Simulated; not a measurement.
Runs of the program on Cr. It takes space group P6_3/mmc (No. 194, hexagonal). Conventional cell: a = 2.714 Å, b = 2.714 Å, c = 4.410 Å, α = 90.00°, β = 90.00°, γ = 120.00°. Cr (site symmetry -6m2) has 12 Cr at 2.71 Å as nearest neighbours. This isn't the form of Cr at room conditions, which is bcc.

```csv
spin,fixed moment (μB),k mesh,gap on the mesh (eV),pressure (GPa),moment (μB)
"collinear, ferromagnetic start",4.5,9 × 9 × 5,-,-9.1,4.50
"collinear, random start",-,11 × 11 × 6,none,-25.5,1.72
"collinear, ferromagnetic start",9.0,9 × 9 × 5,-,51.1,9.00
"non-collinear, random start",-,8 × 8 × 5,none,-25.1,1.88
off,-,11 × 11 × 6,none,(a),-
```

Alike in all rows: task single point; level PBE; potentials or basis built-in PAW; cell as given; cutoff (eV) 420; smearing fermi-dirac 0.05 eV.

Task: Fill in the values left out.

Result: (a) -27.6.

Caveats: the total moment is fixed, so each spin has its own Fermi level (some runs); the thresholds are loose for stress (some runs); the starting moments weren't kept (some runs); the pressure on the cell as given is tens of GPa (some runs).

A gap of «none» marks a metal or a gap under the smearing width.

Cost: 5 timed runs behind this (PBE single point; inputs of 2 atoms) took 0.74 to 57 s of wall time each (median 1.7 s), on 2 threads of Arm Neoverse V2. Launch command: `dft run input.yaml --threads 2 --pin off --max-ram 5632MiB --backend cpu --events-out ev --progress --plain --runs-dir out`. The hosts were shared, and the program was a development build.
